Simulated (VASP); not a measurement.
# TiPt (Pm-3m) in VASP: reference runs

Reference runs on TiPt: the cell as given and a disturbed copy.

Everything below comes from runs of VASP 6.6.1. Logs are shortened: lines on timing, memory, paths and dates and some standing lists are left out, and cuts for length are marked.

### Step 1. The structure

The structure is cubic, space group Pm-3m (No. 221). Conventional cell: a = 3.192 Å, b = 3.192 Å, c = 3.192 Å, α = 90.00°, β = 90.00°, γ = 90.00°. Pt (site symmetry m-3m) is surrounded by 8 Ti at 2.76 Å. Ti (site symmetry m-3m) has 8 Pt at 2.76 Å as nearest neighbours.

### Step 2. Single point, PBE

File INCAR:

```
SYSTEM = TiPt
PREC = Accurate ; ENCUT = 520
EDIFF = 1E-7 ; ISMEAR = -1
SIGMA = 0.05 ; LREAL = .FALSE.
LASPH = .TRUE. ; NELM = 100
ALGO = Normal ; ISIF = 2
LWAVE = .FALSE. ; LCHARG = .FALSE.
GGA = PE ; NBANDS = 18
```

File KPOINTS:

```
Automatic mesh
0
G
  8 8 8
  0 0 0
```

File POSCAR:

```
TiPt
1.0
    3.1920000000      0.0000000000      0.0000000000
    0.0000000000      3.1920000000      0.0000000000
    0.0000000000      0.0000000000      3.1920000000
Pt Ti
1 1
Direct
    0.0000000000      0.0000000000      0.0000000000
    0.5000000000      0.5000000000      0.5000000000
```

Potentials or basis: VASP PAW PBE potentials, release 64 (Pt, Ti_sv).

The run is started by

```bash
> cat potpaw_PBE.64/Pt/POTCAR potpaw_PBE.64/Ti_sv/POTCAR > POTCAR
> mpirun -np 1 vasp_std > vasp.out
```

OUTCAR:

```text
SYSTEM = TiPt
   PREC = Accurate
   ENCUT = 520
   EDIFF = 1E-7
   ISMEAR = -1
   LREAL = .FALSE.
   LASPH = .TRUE.
   NELM = 100
   ISIF = 2
   GGA = PE

 ion  position               nearest neighbor table
   1  0.000  0.000  0.000-   2 2.76   2 2.76   2 2.76   2 2.76   2 2.76   2 2.76   2 2.76   2 2.76

   2  0.500  0.500  0.500-   1 2.76   1 2.76   1 2.76   1 2.76   1 2.76   1 2.76   1 2.76   1 2.76

  LATTYP: Found a simple cubic cell.
 ALAT       =     3.1920000000

  Lattice vectors:

 A1 = (   3.1920000000,   0.0000000000,   0.0000000000)
 A2 = (   0.0000000000,   3.1920000000,   0.0000000000)
 A3 = (   0.0000000000,   0.0000000000,   3.1920000000)

Analysis of symmetry for initial positions (statically):
=====================================================================
 Subroutine PRICEL returns:
 Original cell was already a primitive cell.

 Routine SETGRP: Setting up the symmetry group for a
 simple cubic supercell.

 Subroutine GETGRP returns: Found 48 space group operations
 (whereof 48 operations were pure point group operations)
 out of a pool of 48 trial point group operations.

The static configuration has the point symmetry O_h .

Analysis of symmetry for dynamics (positions and initial velocities):
=====================================================================
 Subroutine PRICEL returns:
 Original cell was already a primitive cell.

 Routine SETGRP: Setting up the symmetry group for a
 simple cubic supercell.

 Subroutine GETGRP returns: Found 48 space group operations
 (whereof 48 operations were pure point group operations)
 out of a pool of 48 trial point group operations.

The dynamic configuration has the point symmetry O_h .

 Subroutine INISYM returns: Found 48 space group operations
 (whereof 48 operations are pure point group operations),
 and found     1 'primitive' translations

----------------------------------------------------------------------------------------

                                     Primitive cell

  volume of cell :      32.5229

  direct lattice vectors                    reciprocal lattice vectors
     3.192000000  0.000000000  0.000000000     0.313283208  0.000000000  0.000000000
     0.000000000  3.192000000  0.000000000     0.000000000  0.313283208  0.000000000
     0.000000000  0.000000000  3.192000000     0.000000000  0.000000000  0.313283208

  length of vectors
     3.192000000  3.192000000  3.192000000     0.313283208  0.313283208  0.313283208

  position of ions in fractional coordinates (direct lattice)
     0.000000000  0.000000000  0.000000000
     0.500000000  0.500000000  0.500000000

  ion indices of the primitive-cell ions
   primitive index   ion index
                 1           1
                 2           2

----------------------------------------------------------------------------------------

 KPOINTS: Automatic mesh

Automatic generation of k-mesh.
 Grid dimensions read from file:
 generate k-points for:    8    8    8

 Generating k-lattice:

  Cartesian coordinates                     Fractional coordinates (reciprocal lattice)
     0.039160401  0.000000000  0.000000000     0.125000000  0.000000000  0.000000000
     0.000000000  0.039160401  0.000000000     0.000000000  0.125000000  0.000000000
     0.000000000  0.000000000  0.039160401     0.000000000  0.000000000  0.125000000

  Length of vectors
     0.039160401  0.039160401  0.039160401

  Shift w.r.t. Gamma in fractional coordinates (k-lattice)
     0.000000000  0.000000000  0.000000000

 Subroutine IBZKPT returns following result:
 ===========================================

 Found     35 irreducible k-points:

 Following reciprocal coordinates:
            Coordinates               Weight
  0.000000  0.000000  0.000000      1.000000
  0.125000  0.000000  0.000000      6.000000
  0.250000  0.000000  0.000000      6.000000
  0.375000  0.000000  0.000000      6.000000
  0.500000  0.000000  0.000000      3.000000
  0.125000  0.125000  0.000000     12.000000
[... 27 lines left out ...]
  0.500000  0.500000  0.375000      6.000000
  0.500000  0.500000  0.500000      1.000000
   k-points           NKPTS =     35   k-points in BZ     NKDIM =     35   number of bands    NBANDS=     18
   number of dos      NEDOS =    301   number of ions     NIONS =      2
   total plane-waves  NPLWV =  13824
   dimension x,y,z NGX =    24 NGY =   24 NGZ =   24
   dimension x,y,z NGXF=    48 NGYF=   48 NGZF=   48
   ions per type =               1   1
   NGX,Y,Z   is equivalent  to a cutoff of  12.50, 12.50, 12.50 a.u.
   NGXF,Y,Z  is equivalent  to a cutoff of  25.00, 25.00, 25.00 a.u.
 SYSTEM =  TiPt
   PREC   = accura    normal or accurate (medium, high low for compatibility)
   ISTART =      0    job   : 0-new  1-cont  2-samecut
   ICHARG =      2    charge: 1-file 2-atom 10-const
   ISPIN  =      1    spin polarized calculation?
   LNONCOLLINEAR =      F non collinear calculations
   LSORBIT =      F    spin-orbit coupling
   LASPH  =      T    aspherical Exc in radial PAW
   ENCUT  =  520.0 eV  38.22 Ry    6.18 a.u.   5.94  5.94  5.94*2*pi/ulx,y,z
   NELM   =    100;   NELMIN=  2; NELMDL= -5     # of ELM steps
   EDIFF  = 0.1E-06   stopping-criterion for ELM
   LREAL  =      F    real-space projection
   EDIFFG = 0.1E-05   stopping-criterion for IOM
   NSW    =      0    number of steps for IOM
   IBRION =     -1    ionic relax: 0-MD 1-quasi-New 2-CG
   NFREE  =      0    steps in history (QN), initial steepest desc. (CG)
   ISIF   =      2    stress and relaxation
   ISYM   =      2    0-nonsym 1-usesym 2-fastsym
   POTIM  = 0.5000    time-step for ionic-motion
   TEBEG  =    0.0;   TEEND  =   0.0 temperature during run
   PSTRESS=    0.0 pullay stress
   NELECT =      22.0000    total number of electrons
   NUPDOWN=      -1.0000    fix difference up-down
   EMIN   =  10.00;   EMAX   =-10.00  energy-range for DOS
   EFERMI =   0.00;   METHOD = LEGACY
   ISMEAR =    -1;   SIGMA  =   0.05  broadening in eV -4-tet -1-fermi 0-gaus
   EFERMI_NEDOS =   21; number of points for ismear=-14 and -15
   IALGO  =     38    algorithm
   IMIX   =      4    mixing-type and parameters
     AMIX     =   0.40;   BMIX     =  1.00
     AMIX_MAG =   1.60;   BMIX_MAG =  1.00
  volume/ion in A,a.u.               =      16.26       109.74
  Fermi-wavevector in a.u.,A,eV,Ry     =   1.437097  2.715720 28.099414  2.065249
  Thomas-Fermi vector in A             =   2.556213
   LORBIT       =      0    0 simple, 1 ext, 2 COOP (PROOUT), +10 PAW based schemes
   GGA     = PE    functional components
   LHFCALC =     F    Hartree Fock is set to
   AEXX    =    0.0000 exact exchange contribution
   IVDW    =     0    specifies the selected vdW correction
   LEPSILON=     F    determine dielectric tensor
   LRPA    =     F    only Hartree local field effects (RPA)
 non-spin polarized calculation
  energy-cutoff  :      520.00
  volume of cell :       32.52
 maximum number of plane-waves:       912
 NGX is ok and might be reduce to    24
   NGX = 11   NGY = 11   NGZ = 11

 number of electron      22.0000000 magnetization

 Free energy of the ion-electron system (eV)
  ---------------------------------------------------
  ext. energy  EPLUGINS =         0.00000000
  ---------------------------------------------------
  free energy    TOTEN  =       -15.50004003 eV

  energy without entropy =      -15.47269777  energy(sigma->0) =      -15.48636890

 E-fermi :  10.0594     XC(G=0): -12.4264

 val. band max:       10.0347714118   @ k =   0.3750   0.3750   0.0000
 cond. band min:      10.1105679067   @ k =   0.3750   0.0000   0.0000
 fundamental gap:      0.0757964949
 Fermi energy:        10.0594162475

 k-point     1 :       0.0000    0.0000    0.0000
  band No.  band energies     occupation
      1     -47.5916      2.00000
      2     -23.7450      2.00000
      3     -23.7450      2.00000
      4     -23.7450      2.00000
      5       1.4667      2.00000
      6       4.5261      2.00000
[... 10 lines left out ...]
     17      17.4971      0.00000
     18      17.4971      0.00000

 k-point     2 :       0.1250    0.0000    0.0000
  band No.  band energies     occupation
      1     -47.5895      2.00000
      2     -23.7683      2.00000
      3     -23.7439      2.00000
      4     -23.7439      2.00000
      5       1.7577      2.00000
      6       4.6396      2.00000
[... 10 lines left out ...]
     17      18.3010      0.00000
     18      18.3010      0.00000

 k-point     3 :       0.2500    0.0000    0.0000
  band No.  band energies     occupation
      1     -47.5845      2.00000
      2     -23.8241      2.00000
      3     -23.7411      2.00000
      4     -23.7411      2.00000
      5       2.5570      2.00000
      6       4.9474      2.00000
[... 10 lines left out ...]
     17      20.1723      0.00000
     18      20.1723      0.00000

 k-point     4 :       0.3750    0.0000    0.0000
  band No.  band energies     occupation
      1     -47.5794      2.00000
      2     -23.8795      2.00000
      3     -23.7384      2.00000
      4     -23.7384      2.00000
      5       3.5675      2.00000
      6       5.3266      2.00000
[... 606 lines left out ...]
      4     -23.8464      2.00000
      5       5.1915      2.00000
      6       5.4717      2.00000
[... 10 lines left out ...]
     17      16.6021      0.00000
     18      18.6894      0.00000

 k-point    34 :       0.5000    0.5000    0.3750
  band No.  band energies     occupation
      1     -47.5547      2.00000
      2     -23.8684      2.00000
      3     -23.8684      2.00000
      4     -23.8463      2.00000
      5       5.2223      2.00000
      6       5.4592      2.00000
[... 10 lines left out ...]
     17      16.6836      0.00000
     18      18.6285      0.00000

 k-point    35 :       0.5000    0.5000    0.5000
  band No.  band energies     occupation
      1     -47.5529      2.00000
      2     -23.8675      2.00000
      3     -23.8675      2.00000
      4     -23.8675      2.00000
      5       5.3835      2.00000
      6       5.3835      2.00000
[... 10 lines left out ...]
     17      18.1859      0.00000
     18      18.1859      0.00000

------------------------ aborting loop because EDIFF is reached ----------------------------------------

  FORCE on cell =-STRESS in cart. coord.  units (eV):
  Direction    XX          YY          ZZ          XY          YZ          ZX
  --------------------------------------------------------------------------------------
  -------------------------------------------------------------------------------------
  Total       -0.4378911     -0.4378911     -0.4378911     -0.0000000      0.0000000      0.0000000
  in kB      -21.5718849    -21.5718849    -21.5718849     -0.0000000      0.0000000      0.0000000
  external PRESSURE =     -21.5718849 kB  Pullay stress =       0.0000000 kB

 VOLUME and BASIS-vectors are now :
 -----------------------------------------------------------------------------
  energy-cutoff  :      520.00
  volume of cell :       32.52
      direct lattice vectors                 reciprocal lattice vectors
     3.192000000  0.000000000  0.000000000     0.313283208  0.000000000  0.000000000
     0.000000000  3.192000000  0.000000000     0.000000000  0.313283208  0.000000000
     0.000000000  0.000000000  3.192000000     0.000000000  0.000000000  0.313283208

 POSITION                                       TOTAL-FORCE (eV/Angst)
 -----------------------------------------------------------------------------------
      0.00000      0.00000      0.00000         0.000000      0.000000      0.000000
      1.59600      1.59600      1.59600         0.000000      0.000000      0.000000
 -----------------------------------------------------------------------------------
    total drift:                                0.000000      0.000000     -0.000000

  FREE ENERGIE OF THE ION-ELECTRON SYSTEM (eV)
  ---------------------------------------------------
  free  energy   TOTEN  =       -15.5000400303 eV

  energy  without entropy=      -15.4726977680  energy(sigma->0) =      -15.48636890
```

Wall time 12 s (1 thread of AMD EPYC 9R45 (Zen 5), shared host); peak memory 0.12 GiB.

Results:

| Quantity | Value |
| --- | --- |
| Free energy | -15.5000 eV |
| Pressure | -2.2 GPa |
| Band gap on the k mesh | none (metal or under the smearing width) |

The run has no spin-orbit coupling, so splittings on Pt are missing.

### Step 3. Single point, PBE (atoms moved at random, drawn with an rms of 0.05 Å)

File INCAR:

```
SYSTEM = TiPt
PREC = Accurate
ENCUT = 520
EDIFF = 1E-7
ISMEAR = -1
SIGMA = 0.05
LREAL = .False.
LASPH = .True.
NELM = 60
ALGO = Normal
ISIF = 2
LWAVE = .False.
LCHARG = .False.
GGA = PE
NBANDS = 18
```

File KPOINTS:

```
regular mesh
0
Gamma
  8 8 8
  0 0 0
```

File POSCAR:

```
TiPt
1.0
    3.1920000000      0.0000000000      0.0000000000
    0.0000000000      3.1920000000      0.0000000000
    0.0000000000      0.0000000000      3.1920000000
Pt Ti
1 1
Direct
   -0.0033480000      0.0131920000     -0.0032330000
    0.4875420000      0.5108900000      0.4862820000
```

Potentials or basis: VASP PAW PBE potentials, release 64 (Pt, Ti_sv).

The run is started by

```bash
> cat potpaw_PBE.64/Pt/POTCAR potpaw_PBE.64/Ti_sv/POTCAR > POTCAR
> mpirun -np 1 vasp_std > vasp.out
```

OUTCAR:

```text
SYSTEM = TiPt
   PREC = Accurate
   ENCUT = 520
   EDIFF = 1E-7
   ISMEAR = -1
   LREAL = .False.
   LASPH = .True.
   NELM = 60
   ISIF = 2
   GGA = PE

 ion  position               nearest neighbor table
   1  0.997  0.013  0.997-   2 2.72   2 2.73   2 2.76   2 2.76   2 2.77   2 2.77   2 2.80   2 2.80

   2  0.488  0.511  0.486-   1 2.72   1 2.73   1 2.76   1 2.76   1 2.77   1 2.77   1 2.80   1 2.80

  LATTYP: Found a simple cubic cell.
 ALAT       =     3.1920000000

  Lattice vectors:

 A1 = (   3.1920000000,   0.0000000000,   0.0000000000)
 A2 = (   0.0000000000,   3.1920000000,   0.0000000000)
 A3 = (   0.0000000000,   0.0000000000,   3.1920000000)

Analysis of symmetry for initial positions (statically):
=====================================================================
 Subroutine PRICEL returns:
 Original cell was already a primitive cell.

 Routine SETGRP: Setting up the symmetry group for a
 simple cubic supercell.

 Subroutine GETGRP returns: Found  1 space group operations
 (whereof  1 operations were pure point group operations)
 out of a pool of 48 trial point group operations.

[... 184 lines left out ...]
  free energy    TOTEN  =       -15.49762514 eV

  energy without entropy =      -15.47009114  energy(sigma->0) =      -15.48385814

 E-fermi :  10.0578     XC(G=0): -12.4256

 val. band max:       10.0403545824   @ k =   0.3750   0.0000   0.3750
 cond. band min:      10.1030732423   @ k =   0.0000   0.0000   0.3750
 fundamental gap:      0.0627186600
 Fermi energy:        10.0577535991

 k-point     1 :       0.0000    0.0000    0.0000
  band No.  band energies     occupation
      1     -47.5876      2.00000
      2     -23.7416      2.00000
      3     -23.7414      2.00000
      4     -23.7410      2.00000
      5       1.4673      2.00000
      6       4.5229      2.00000
[... 817 lines left out ...]
      5       3.7425      2.00000
      6       5.3872      2.00000
[... 10 lines left out ...]
     17      20.3524      0.00000
     18      22.6301      0.00000

 [... further k-points ...]

------------------------ aborting loop because EDIFF is reached ----------------------------------------

  FORCE on cell =-STRESS in cart. coord.  units (eV):
  Direction    XX          YY          ZZ          XY          YZ          ZX
  --------------------------------------------------------------------------------------
  -------------------------------------------------------------------------------------
  Total       -0.4180168     -0.4167011     -0.4184245      0.0019314      0.0022266      0.0088432
  in kB      -20.5928151    -20.5279991    -20.6128988      0.0951467      0.1096881      0.4356415
  external PRESSURE =     -20.5779044 kB  Pullay stress =       0.0000000 kB

 VOLUME and BASIS-vectors are now :
 -----------------------------------------------------------------------------
  energy-cutoff  :      520.00
  volume of cell :       32.52
      direct lattice vectors                 reciprocal lattice vectors
     3.192000000  0.000000000  0.000000000     0.313283208  0.000000000  0.000000000
     0.000000000  3.192000000  0.000000000     0.000000000  0.313283208  0.000000000
     0.000000000  0.000000000  3.192000000     0.000000000  0.000000000  0.313283208

 POSITION                                       TOTAL-FORCE (eV/Angst)
 -----------------------------------------------------------------------------------
      3.18131      0.04211      3.18168        -0.070037     -0.017679     -0.080614
      1.55623      1.63076      1.55221         0.070037      0.017679      0.080614
 -----------------------------------------------------------------------------------
    total drift:                                0.000063     -0.000039      0.000111

  FREE ENERGIE OF THE ION-ELECTRON SYSTEM (eV)
  ---------------------------------------------------
  free  energy   TOTEN  =       -15.4976251396 eV

  energy  without entropy=      -15.4700911401  energy(sigma->0) =      -15.48385814
```

OSZICAR:

```text
N       E                     dE             d eps       ncg     rms          rms(c)
DAV:   1     0.195172596539E+03    0.19517E+03   -0.11468E+04  9432   0.139E+03
DAV:   2    -0.242874076687E+01   -0.19760E+03   -0.19088E+03  9856   0.365E+02
DAV:   3    -0.169129029158E+02   -0.14484E+02   -0.14273E+02 14034   0.904E+01
DAV:   4    -0.175977228205E+02   -0.68482E+00   -0.68026E+00 11770   0.154E+01
DAV:   5    -0.176155972459E+02   -0.17874E-01   -0.17869E-01 11416   0.244E+00    0.121E+01
DAV:   6    -0.163318676590E+02    0.12837E+01   -0.13078E+01 10034   0.318E+01    0.861E+00
DAV:   7    -0.157137359483E+02    0.61813E+00   -0.88571E+00 10414   0.201E+01    0.396E+00
DAV:   8    -0.154982128463E+02    0.21552E+00   -0.93274E-01 10036   0.831E+00    0.999E-01
DAV:   9    -0.154978929567E+02    0.31989E-03   -0.42567E-02 10788   0.214E+00    0.425E-01
DAV:  10    -0.154978033619E+02    0.89595E-04   -0.45123E-03 11260   0.541E-01    0.190E-01
DAV:  11    -0.154976494851E+02    0.15388E-03   -0.16671E-03 10620   0.321E-01    0.628E-02
DAV:  12    -0.154976303823E+02    0.19103E-04   -0.25711E-04 10278   0.179E-01    0.193E-02
DAV:  13    -0.154976251314E+02    0.52509E-05   -0.22758E-05 10570   0.377E-02    0.388E-03
DAV:  14    -0.154976251396E+02   -0.82991E-08   -0.48889E-07 10086   0.624E-03
   1 F= -.15497625E+02 E0= -.15483858E+02  d E =-.275340E-01
```

stdout:

```text
POSCAR found type information on POSCAR PtTi
 POSCAR found :  2 types and       2 ions
 scaLAPACK will be used
 LDA part: xc-table for (Slater+PW92), standard interpolation
 POSCAR, INCAR and KPOINTS ok, starting setup
 FFT: planning ... GRIDC
 FFT: planning ... GRID_SOFT
 FFT: planning ... GRID
 WAVECAR not read
 entering main loop
```

Wall time 57 s (1 thread of AMD EPYC 9R45 (Zen 5), shared host); peak memory 0.23 GiB.

What came out:

- Free energy: -15.4976 eV
- Pressure: -2.1 GPa
- Largest force: 0.108 eV/Å
- Band gap on the k mesh: none (metal or under the smearing width)

Forces on the atoms (eV/Å):
```
Pt  -0.070 -0.018 -0.081
Ti   0.070  0.018  0.081
```

The run has no spin-orbit coupling, so splittings on Pt are missing.
